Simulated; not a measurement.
Space group Fm-3m (No. 225). a = 4.362 Å, b = 4.362 Å, c = 4.362 Å, α = 90.00°, β = 90.00°, γ = 90.00°
```
atom site symmetry x y z
   V    4b m-3m  0.5000  0.0000  0.0000
   O    4a m-3m  0.0000  0.0000  0.0000
```

Equation of state of this VO structure (not necessarily the ground state), with shape and atoms relaxed at each volume where symmetry leaves them free. It has no gap at any of these volumes. Theory: DFT r2SCAN, scalar-relativistic, plane waves, PAW.

Cutoff 500 eV; k points 16×16×16 on the computed 2-atom cell (Γ-centred); Gaussian smearing, width 0.10 eV; collinear spin.

| V (Å³/atom) | E − E(largest V) (meV/atom) | P (GPa) |
| --- | --- | --- |
| 9.753 | 3.64 | 10.87 |
| 10.064 | -11.70 | 4.85 |
| 10.375 | -16.62 | 0.00 |
| 10.686 | -12.55 | -4.62 |
| 10.998 | 0.00 | -8.59 |

Problem. Fit a third-order Birch–Murnaghan equation to E(V).

Solution. V0 = 10.38 Å³/atom, B0 = 158 GPa, B0' = 2.5.

The state reached may not be the lowest one. The cell holds one magnetic atom, so it can only be ferromagnetic; an antiferromagnetic order may lie lower.

Wall time of the runs with 2 atoms in the input, where recorded: r2SCAN single point (4 runs), 9.2 to 10 s each; r2SCAN cell relaxation, 27 s. They ran on one thread (processor not recorded). Each time covers all that its run computed. The program was a development build.
